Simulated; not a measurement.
AlIr:

```
Ir Al
1.0
     2.99455    0.00000    0.00000
     0.00000    2.99455    0.00000
     0.00000    0.00000    2.99455
Ir Al
1 1
Direct
  0.50000 0.50000 0.50000
  0.00000 0.00000 0.00000
```

The cell comes from a database or a generator and needn't be the stable form of this composition.

```yaml
Program: an electronic-structure code
Task: relaxation of cell and atoms
Functional: PBE
Potentials_or_basis: built-in PAW
Cutoff: "420 eV (not typed: the program's choice for these potentials)"
k_mesh: 9 × 9 × 9
Occupations: fermi-dirac, width 0.05 eV
Spin: no spin polarisation
```

At the start: volume 13.43 Å³/atom.

Q: Where does the relaxation end?

A: It ends after 5 steps and the volume is 13.70 Å³/atom (+2.1 %); space group Pm-3m (No. 221, to 0.05 Å).

Step by step:
```csv
step,energy change (eV),largest force (eV/Å),volume (Å³)
1,0.0000,0.0000,26.85
2,-0.0064,0.0000,27.65
3,-0.0080,0.0000,27.42
4,-0.0080,0.0000,27.41
5,-0.0083,0.0000,27.41
```

Final structure:
```cif
data_structure
_symmetry_space_group_name_H-M 'P 1'
_symmetry_Int_Tables_number 1
_cell_length_a 3.0150
_cell_length_b 3.0150
_cell_length_c 3.0150
_cell_angle_alpha 90.000
_cell_angle_beta 90.000
_cell_angle_gamma 90.000
_cell_volume 27.41
loop_
_atom_site_label
_atom_site_type_symbol
_atom_site_fract_x
_atom_site_fract_y
_atom_site_fract_z
_atom_site_occupancy
Ir1 Ir 0.50000 0.50000 0.50000 1
Al1 Al 0.00000 0.00000 0.00000 1
```

Caveat: the plane-wave basis is chosen anew once the cell has moved, so the energies of steps on either side of that aren't comparable.

The PBE cell relaxation behind this (2 atoms in its input) took 2.4 s on 2 threads of Arm Neoverse V2, with a peak memory of 0.29 GiB. Launch command: `dft run input.yaml --threads 2 --pin off --max-ram 5632MiB --backend cpu --events-out ev --progress --plain --runs-dir out`. The host was shared, so the time is rough. The program was a development build.
